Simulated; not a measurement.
## VN2 (I4/mcm), one atom moved along a line

All numbers below come from an electronic-structure code, DFT PBE, scalar-relativistic, plane waves, PAW. The runs took a 420 eV cutoff, a Γ-centred 16×16×16 mesh and Gaussian smearing (0.15 eV). No spin polarisation. Energies are free energies at this smearing, counted from the undisturbed cell; pressure is positive in compression.

The starting cell (relaxed at this level; with this scan's settings it stands at 0.1 GPa):

```yaml
crystal:
  lattice:
    - [-2.15335, 2.15335, 2.48424]
    - [2.15335, -2.15335, 2.48424]
    - [2.15335, 2.15335, -2.48424]
  atoms:
    - { symbol: V, position: [0.25000, 0.25000, 0.00000] }
    - { symbol: V, position: [0.75000, 0.75000, 0.00000] }
    - { symbol: N, position: [0.11357, 0.61357, 0.72715] }
    - { symbol: N, position: [0.61357, 0.88643, 0.50000] }
    - { symbol: N, position: [0.88643, 0.38643, 0.27285] }
    - { symbol: N, position: [0.38643, 0.11357, 0.50000] }
```

Atom 3 (N) is moved by x along the Cartesian unit vector (-0.707, -0.707, 0.000); the cell and all other atoms stay fixed. The cell is metallic on the mesh throughout.

```tsv
x (Å)	ΔE (meV/cell)	force along x on the moved atoms (eV/Å)	pressure (GPa)
-0.1000	141.8	2.66	-1.2
-0.0600	53.7	1.72	-1.0
0.0000	0.0	0.00	0.1
0.0400	27.6	?	?
0.0800	117.7	-3.14	3.5
```

(1) Give the withheld values.

Results:

(1) force along x on the moved atoms (eV/Å) at x (Å) = 0.0400: -1.42; pressure (GPa) at x (Å) = 0.0400: 1.4.

Cost: 5 runs of about 5 core-minutes in all, on Intel Xeon Platinum 8488C (Sapphire Rapids) (shared hosts).